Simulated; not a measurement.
HfPbO3: relaxation of cell and atoms with PBEsol

Crystal: HfPbO3.

```
Pb Hf O
1.0
     4.15548    0.00000    0.00000
     0.00000    4.15548    0.00000
     0.00000    0.00000    4.15548
Pb Hf O
1 1 3
Direct
  0.00000 0.00000 0.00000
  0.50000 0.50000 0.50000
  0.50000 0.50000 0.00000
  0.50000 0.00000 0.50000
  0.00000 0.50000 0.50000
```

The cell comes from a database or a generator and needn't be the stable form of this composition.

```
Program               : unnamed code
Task                  : relaxation of cell and atoms
Functional            : PBEsol
Potentials or basis   : built-in PAW
Cutoff                : 420 eV (not typed: the program's choice for these potentials)
k mesh                : 7 × 7 × 7
Occupations           : fermi-dirac, width 0.05 eV
Spin                  : no spin polarisation
Target pressure       : 5 GPa
Target pressure (GPa) : 5
```

* Relaxed volume: 13.61 Å³/atom
* Relaxed cell: a = 4.082 Å, b = 4.082 Å, c = 4.082 Å, α = 90.00°, β = 90.00°, γ = 90.00°
* Space group after relaxing (to 0.05 Å): Pm-3m (No. 221)
* Energy change on relaxing (the enthalpy is what falls): +0.3 meV/atom
* Ionic steps: 7
* Pressure after relaxing: 5.0 GPa
* Band gap on the k mesh: 2.79 eV, direct

Step by step:
| step | energy change (eV) | largest force (eV/Å) | volume (Å³) |
| --- | --- | --- | --- |
| 1 | 0.0000 | 0.0000 | 71.76 |
| 2 | 0.0857 | 0.0000 | 66.07 |
| 3 | -0.0160 | 0.0000 | 68.29 |
| 4 | -0.0119 | 0.0000 | 68.14 |
| 5 | -0.0016 | 0.0000 | 68.14 |
| 6 | 0.0012 | 0.0000 | 68.03 |
| 7 | 0.0015 | 0.0000 | 68.03 |

Final structure:
```
Pb Hf O
1.0
     4.08227    0.00000    0.00000
     0.00000    4.08227    0.00000
     0.00000    0.00000    4.08227
Pb Hf O
1 1 3
Direct
  0.00000 0.00000 0.00000
  0.50000 0.50000 0.50000
  0.50000 0.50000 0.00000
  0.50000 0.00000 0.50000
  0.00000 0.50000 0.50000
```

Levels at points of the mesh, in eV from the valence-band top:
```
           k point  band 26  band 27  band 28  band 29  band 30  band 31  band 32  band 33
(0.00, 0.00, 0.00)    -0.96    -0.22    -0.22    -0.22     4.36     4.36     4.36     6.91
```

It took 13 s on 2 threads of Arm Neoverse V2 (shared host), peak memory 0.4 GiB.

Caveat: odd divisions of the mesh miss points on the zone boundary, where band edges often lie, so the gap on the mesh can be too wide; the plane-wave basis is chosen anew once the cell has moved, so the energies of steps on either side of that aren't comparable; the pressure holds a Pulay correction of +0.6 GPa for the finite cutoff; spin-orbit coupling is left out, which as a rule narrows the gap of such compounds by several tenths of an eV; the PAW data sets come from PBE, with cores solved anew for the run's functional, which leaves a small shift of forces and pressure. A hybrid or GW would open this gap; PBEsol tends to underestimate it.
